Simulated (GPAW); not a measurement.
LiTaO3:

```
Ta O Li
1.0
     2.57700    1.48783    4.59433
    -2.57700    1.48783    4.59433
     0.00000   -2.97566    4.59433
Ta O Li
2 6 2
Direct
  0.49910 0.49910 0.49910
  0.99910 0.99910 0.99910
  0.13630 0.77357 0.38073
  0.77357 0.38073 0.13630
  0.38073 0.13630 0.77357
  0.88073 0.27357 0.63630
  0.63630 0.88073 0.27357
  0.27357 0.63630 0.88073
  0.21920 0.21920 0.21920
  0.71920 0.71920 0.71920
```

Base run:

- Program: GPAW 26.7.0
- Functional: PBEsol
- Potentials or basis: PAW data sets generated in the run's folder for this functional
- Cutoff: 800 eV
- Basis: pw
- k mesh: 4 × 4 × 4
- Occupations: fermi-dirac, width 0.05 eV
- Spin: no spin polarisation

Its results: band gap on the k mesh 3.82 eV, direct; pressure 0.0 GPa; largest force 0.209 eV/Å.

The run is repeated on the same cell with these changes: functional from PBEsol to PBE; potentials or basis from PAW data sets generated in the run's folder for this functional to GPAW PAW data sets (gpaw-data 1.2.1). What comes out?

Band gap on the k mesh 3.89 eV, direct; pressure 6.6 GPa; largest force 0.301 eV/Å.

Caveats: spin-orbit coupling is left out, which moves the levels of the heavy elements.

Wall-clock times with 10 atoms in the input: PBE band structure, 3.7 min; PBEsol band structure, 4 min. They ran on one thread of Intel Xeon 6975P-C (Granite Rapids). Each time covers all that its run computed. The hosts were shared with other jobs, which can slow a run.
